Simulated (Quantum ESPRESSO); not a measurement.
# TiRh: equation of state with PBEsol

TiRh:

```
Rh Ti
1.0
     2.98800    0.00000    0.00000
     0.00000    2.98800    0.00000
     0.00000    0.00000    3.35000
Rh Ti
1 1
Direct
  0.00000 0.00000 0.00000
  0.50000 0.50000 0.50000
```

```
Program             : Quantum ESPRESSO 7.5
Task                : equation of state
Functional          : PBEsol
Potentials or basis : GBRV 1.5 PBEsol
Cutoff              : 612 eV
Density cutoff      : 4898 eV
k mesh              : 9 × 9 × 8
Occupations         : fermi-dirac, width 0.05 eV
Spin                : no spin polarisation
Mixing beta         : 0.5
Most SCF iterations : 120
SCF threshold       : 4e-10 Ry
```

```
Equilibrium volume                        : 14.45 Å³/atom
Bulk modulus at fixed shape and positions : 210 GPa
Pressure derivative of the bulk modulus   : 4.5
```

Energy against volume, from the lowest point:
```csv
volume (Å³/atom),energy (meV/atom)
14.057,6.96
14.356,0.00
14.656,1.45
14.955,10.42
15.254,26.11
15.553,47.80
15.852,74.85
```

All runs of the series together: 100 s on 2 threads of Intel(R) Xeon(R) Platinum 8488C (Sapphire Rapids) (shared host).

Caveat: the cell was scaled at fixed shape and fractional positions, which overstates the stiffness of a crystal with free parameters, most of all of layers and chains.
